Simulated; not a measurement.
The system is HfTe2.

```
Hf Te
1.0
     3.99240    0.00000    0.00000
    -1.99620    3.45752    0.00000
     0.00000    0.00000    7.03236
Hf Te
1 2
Direct
  0.00000 0.00000 0.00000
  0.66667 0.33333 0.75270
  0.33333 0.66667 0.24730
```

The cell is a database's computed one.

Below is the output of the program for this cell. Logs are shortened: lines on timing, memory, paths and dates and some standing lists are left out, and cuts for length are marked.

```text
Warning: RAYON_NUM_THREADS=2 ignored (pool sized by the plan → 2); use --threads N
Engine: dft, x86_64-unknown-linux-gnu
Pseudopotentials: kind: paw
Pseudopotential: Hf, paw, valence charge 26, recommended cutoff 420 eV (normal), Hf.paw
Pseudopotential: Te, paw, valence charge 16, recommended cutoff 420 eV (normal), Te.paw
Functional definition: PBE
  parameter kappa = 0.804
  parameter beta = 0.06672455060314922
  exchange = pbe_x(kappa = kappa, mu = beta*pi^2/3)
  correlation = pbe_c(beta = beta)
Crystal: 3 atoms, lattice volume = 97.073 Å³
Basis set: ecut = 420 eV, 1943 PW (Γ), exchange–correlation on 54×54×96 points (8 copies of the dense FFT grid, shifted against one another)
Bands: 35, of which v1, the nominal top of the filled ones, is band 29 counted from 1 (28 counted from 0)
Symmetry: 12 space group operations
Space group: P-3m1 (ITA 164), of the structure as read, at distance tolerance 4.6e-5 Å
k-points: 35 of 256
Non-local potential: Hf, projectors of the file, l = 0: 3, l = 1: 2, l = 2: 2, l = 3: 3
Non-local potential: Te, projectors of the file, l = 0: 2, l = 1: 2, l = 2: 2, l = 3: 2
PAW form: soft (Blöchl's): semilocal exchange-correlation on the pseudo side does not see the compensation charge
PAW one-centre angular grid: Hf, 590 points (default); XC on 64 Gauss nodes
PAW one-centre angular grid: Te, 590 points (default); XC on 64 Gauss nodes
Initial density: superposition of atomic densities (neutral atoms: chi_scale 0, normalization atom), corrected by the library's trained network
Initial wavefunctions: pseudopotential atomic-orbital guess
Functional: x = pbe(κ = 0.804, μ = 0.2195149727645171), c = pbe(β = 0.06672455060314922)
SCF iter   1: F=—  HF=-29683.746161 eV  |F-HF|=—  |Δ(HF+E_count)|=         —  Δρ=1.20e-3  dr2=1.19e-3  ethr=1.77e-3  ⟨swp⟩=6.3  Hψ=4824  notcnv=0
preconditioner: auto → LDOS  [insulator: Δε(μ)=0.123 eV  Ē_g=11.450 eV  σ=0.019 eV  W_gap=0.58  n_scr=22 (ndim 8)  ℏωp=20.6 eV  f_vac=0.110  D(μ)=3.35/eV (n_scr^D=22)  ε∞_Penn≈4.3  β→1.0]
SCF iter   2: F=—  HF=-29683.746855 eV  |F-HF|=—  |Δ(HF+E_count)|=   6.93e-4  Δρ=4.61e-4  dr2=3.70e-4  ethr=2.04e-6  ⟨swp⟩=2.9  Hψ=2753  notcnv=0  defer=50
SCF iter   3: F=—  HF=-29683.746816 eV  |F-HF|=—  |Δ(HF+E_count)|=   3.85e-5  Δρ=2.46e-4  dr2=7.14e-5  ethr=6.38e-7  ⟨swp⟩=2.0  Hψ=2158  notcnv=0  defer=15
automatic band count: iteration 3 solves 34 bands in place of 35: the levels show a gap, and the empty bands left out lie too high to hold charge; the band table lists the bands solved (type scf.n_extra_bands for more)
SCF iter   4: F=—  HF=-29683.746792 eV  |F-HF|=—  |Δ(HF+E_count)|=   2.39e-5  Δρ=6.91e-5  dr2=5.64e-6  ethr=1.23e-7  ⟨swp⟩=2.0  Hψ=2151  notcnv=0  defer=15
SCF iter   5: F=—  HF=-29683.746793 eV  |F-HF|=—  |Δ(HF+E_count)|=   4.03e-7  Δρ=2.74e-5  dr2=9.76e-7  ethr=9.72e-9  ⟨swp⟩=3.0  Hψ=1949  notcnv=0  defer=15
SCF iter   6: F=—  HF=-29683.746793 eV  |F-HF|=—  |Δ(HF+E_count)|=   4.65e-8  Δρ=1.09e-5  dr2=1.40e-7  ethr=1.68e-9  ⟨swp⟩=2.0  Hψ=2153  notcnv=0  defer=15
SCF iter   7: F=-29683.746792 eV  HF=-29683.746793 eV  |F-HF|=4.22e-8  |Δ(HF+E_count)|=   9.57e-8  Δρ=4.20e-6  dr2=4.21e-8  ethr=1.72e-10  ⟨swp⟩=6.0  Hψ=4507  notcnv=0
SCF 1 converged in 7 iterations: F = -29683.746792 eV  dr2 = 4.21e-8
  greatest PAW one-centre occupation: 0.998 electrons in one spin orbital (limit 2), on the Hf atom at site 0 (counted from 0), in its partial waves of l = 0
SCF converged after 7 iterations
Free energy (F): -29683.746792 eV
Harris-Foulkes:  -29683.746793 eV  (|F-HF|=4.22e-8)
Internal energy: -29683.746184 eV  (E = F + TS)
E sigma→0 (E₀):  -29683.746488 eV
Entropy (-TS):   -0.000609 eV (-0.203 meV/atom)
Fermi energy:    10.235284 eV
--- Per-component energies (eV) ---
  E_band       = -707.404079
  E_kinetic    = 781.272419
  E_local      = -10685.160731  (includes V_loc(G=0)·N_el)
  E_nonlocal   = -1864.485611
  E_hartree    = 5434.534561
  E_xc         = -547.576417
  E_vxc        = -473.139936  (∫ρ·V_xc dr)
  E_paw        = -16251.601795  (= ΣΔE_a)
  E_vpaw       = 665.060084  (= ΣTr[D̂ρ^β])
  E_aug_tail   = -0.000359  (compensation charges beyond the density's cutoff)
  E_ewald      = -6550.728250
  E_smearing   = -0.000609  (= −TS)
  E_closure    = 0.000000  (closes the sum)
  Σ components = -29683.746792   (vs F -29683.746792, Δ=0.00e0)
--- Forces (eV/Å), atoms counted from 1 ---
  atom   1  Hf     0.00000000     0.00000000     0.00000000
  atom   2  Te     0.00000000    -0.00000000    -0.22314697
  atom   3  Te    -0.00000000     0.00000000     0.22314697
  max |Σ_I F_I| component: 2.78e-17 eV/Å
--- Stress (GPa, compression-positive) ---
        0.273744      -0.000000      -0.000000
       -0.000000       0.273744       0.000000
       -0.000000       0.000000       1.484256
  P = ⅓ Tr σ = 0.6772 GPa (6.772 kbar)
--- Band table (eV; the first three rows and the last of 35) ---
  k-point 0: bands = ["-52.7637", "-26.1964", "-26.1964", "-26.1929", "-26.1929", "-26.1749", "-26.1749", "-26.1739", "-26.1739", "-26.1643", "-26.1633", "-21.3772", "-21.3695", "-21.3695", "-2.7568", "-2.7361", "-2.7342", "-2.7221", "-2.7221", "-2.7166", "-2.7166", "-1.8824", "-0.5883", "5.2446", "7.9874", "7.9874", "9.9572", "10.4860", "10.4860", "11.0491", "11.0691", "11.0691", "14.1743", "14.1743"]
  k-point 1: bands = ["-52.7637", "-26.1965", "-26.1965", "-26.1928", "-26.1928", "-26.1748", "-26.1748", "-26.1739", "-26.1739", "-26.1641", "-26.1634", "-21.3772", "-21.3695", "-21.3695", "-2.7570", "-2.7365", "-2.7342", "-2.7221", "-2.7221", "-2.7166", "-2.7166", "-1.8020", "-0.7320", "5.6448", "8.0044", "8.0044", "8.9443", "10.4201", "10.4201", "11.0625", "11.0625", "11.3938", "14.3283", "14.3283"]
  k-point 2: bands = ["-52.7637", "-26.1967", "-26.1967", "-26.1926", "-26.1926", "-26.1746", "-26.1746", "-26.1740", "-26.1740", "-26.1638", "-26.1637", "-21.3773", "-21.3695", "-21.3695", "-2.7572", "-2.7368", "-2.7342", "-2.7221", "-2.7221", "-2.7166", "-2.7166", "-1.6977", "-0.8963", "6.2452", "7.9946", "8.0218", "8.0218", "10.3562", "10.3562", "11.0556", "11.0556", "11.5196", "14.4931", "14.4931"]
  k-point 34: bands = ["-52.7622", "-26.1959", "-26.1924", "-26.1913", "-26.1907", "-26.1758", "-26.1757", "-26.1744", "-26.1740", "-26.1611", "-26.1610", "-21.4244", "-21.4054", "-21.3548", "-2.7473", "-2.7438", "-2.7269", "-2.7243", "-2.7232", "-2.7200", "-2.7164", "-0.3721", "-0.2679", "5.7350", "6.3955", "6.8239", "7.5134", "8.0861", "8.3221", "11.3695", "12.1315", "12.2535", "13.9094", "14.8085"]
```

Problem. Write the input and the command behind it.

Solution. Single point with PBE, no spin polarisation. The files as run (others can give the same):

input.yaml
```yaml
crystal:
  lattice:
    - [3.9924001523, 0.0, 0.0]
    - [-1.9962000762, 3.457519954, 0.0]
    - [0.0, 0.0, 7.03236271]
  atoms:
    - { symbol: Hf, position: [0.0, 0.0, 0.0] }
    - { symbol: Te, position: [0.6666666667, 0.3333333333, 0.75269935] }
    - { symbol: Te, position: [0.3333333333, 0.6666666667, 0.24730065] }
hamiltonian:
  xc: pbe
  pseudopotentials: { kind: paw }
kpoints:
  mp_grid: { grid: [8, 8, 4] }
scf:
  occupations: { method: gaussian, width: 0.019 }
output:
  forces: true
  stress: true
  eigenvalues: true
```

Potentials or basis: built-in PAW.
Launch:
```sh
$ dft run input.yaml --threads 2 --pin off --max-ram 5632MiB --backend cpu --events-out ev --progress --plain --runs-dir out
```

Caveat: this functional lacks dispersion, which binds the layers, so the pressure and a relaxed spacing across them are unreliable.

The PBE single point behind this (3 atoms in its input) needed 6.5 s (wall time) on 2 threads of Intel Xeon at 2.5 GHz (Skylake/Cascade Lake), with a peak memory of 0.46 GiB. The host was shared, and the program was a development build.
